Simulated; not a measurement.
**Cs2LiYCl6, a database entry at a rescaled volume**

```
CELL_PARAMETERS angstrom
0.00000 5.19382 5.19382
5.19382 0.00000 5.19382
5.19382 5.19382 0.00000
ATOMIC_POSITIONS crystal
Y 0.00000 0.00000 0.00000
Cl 0.74954 0.25046 0.25046
Cl 0.25046 0.74954 0.25046
Cl 0.25046 0.74954 0.74954
Cl 0.74954 0.25046 0.74954
Cl 0.25046 0.25046 0.74954
Cl 0.74954 0.74954 0.25046
Li 0.50000 0.50000 0.50000
Cs 0.25000 0.25000 0.25000
Cs 0.75000 0.75000 0.75000
```

Single point with PBE, no spin polarisation. Cutoff 420 eV, PAW datasets, 5×5×5 Γ-centred k mesh, fermi-dirac filling (width 0.1 eV).

Question: Which orbitals make up the band edges?

Answer: Within 0.7 eV of the edges, the states project mainly on Cl p (98 %) below the gap and on Y d (79 %) above it.

Question: Metal or insulator? Give the gap.

Answer: The gap is 5.00 eV, direct at the points sampled.

Question: What do density and ELF say about some of the short contacts?

Answer: Cl–Li at 2.59 Å: least valence density 0.07 e/Å³ and ELF 0.02 there, a closed-shell (ionic or weak) contact. Y–Cl at 2.60 Å: least valence density 0.34 e/Å³ and ELF 0.17 there. Cs–Cl at 3.67 Å: least valence density 0.05 e/Å³ and ELF 0.03 there, a closed-shell (ionic or weak) contact. Both are smooth PAW fields, read partly inside the augmentation spheres.

Question: How is the charge shared?

Answer: Bader charges in e: Cs +0.86, Li +0.91, Y +2.08, Cl -0.79. In the mean Y gives up most and Cl takes most.

Origin: a database entry at a rescaled volume.

The run behind this (10 atoms in its input) took 82 s of wall time on one thread (processor not recorded). The program was a development build.
